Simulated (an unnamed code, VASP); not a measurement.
## One calculation of MgSb, two programs

```
Mg Sb
1.0
     3.80726    0.00000    0.00000
    -1.90363    3.29719    0.00000
     0.00000    0.00000    4.46819
Mg Sb
1 1
Direct
  0.00000 0.00000 0.00000
  0.66667 0.33333 0.50000
```

Change from the starting cell: strain +0.030 along x and y, +0.030 along z, atoms carried along.

Alike in both runs: task single point; functional PBEsol; k mesh 15 × 15 × 12; occupations gaussian, width 0.15 eV; no spin polarisation.

```csv
,VASP,unnamed code
version,VASP 6.6.1,unnamed code
potentials or method,"VASP PAW PBE potentials, release 64 (Mg, Sb)","scalar-relativistic, plane waves, PAW"
plane-wave cutoff (eV),520,420
valence electrons in the cell,7,25
```

VASP gave:

| Property | Result |
| --- | --- |
| gap on the k mesh at the Fermi level (eV) | none |
| pressure (GPa) | -4.8 |
| largest component of the traceless stress (GPa) | 0.89 |

Question: Estimate the unnamed code's values.

Answer: gap on the k mesh at the Fermi level (eV): none; pressure (GPa): -4.8; largest component of the traceless stress (GPa): 0.92.

A gap of «none» marks a metal or a gap that the smearing closes. The two sets of potentials don't hold the same shells in valence.

Caveats: the PAW data sets were made with another functional, which shifts forces and pressure a little (VASP). The runs have no spin-orbit coupling, so splittings on Sb are missing.

How long it took:

|  | VASP | unnamed code |
| --- | --- | --- |
| wall time | not given | 12 s |
| run on | 1 core | 1 thread |
| processor | Intel Xeon Platinum 8375C (Ice Lake) | not recorded |
| launch command | `mpirun -np 1 vasp_std > vasp.out` | `dft run input.yaml --threads 1 --pin off --max-ram 1228MiB --backend cpu --events-out ev --progress --plain --runs-dir out` |

Each run was timed once on a host shared with other jobs, which can slow it. A run may also have computed things that aren't shown. The unnamed code was a development build.
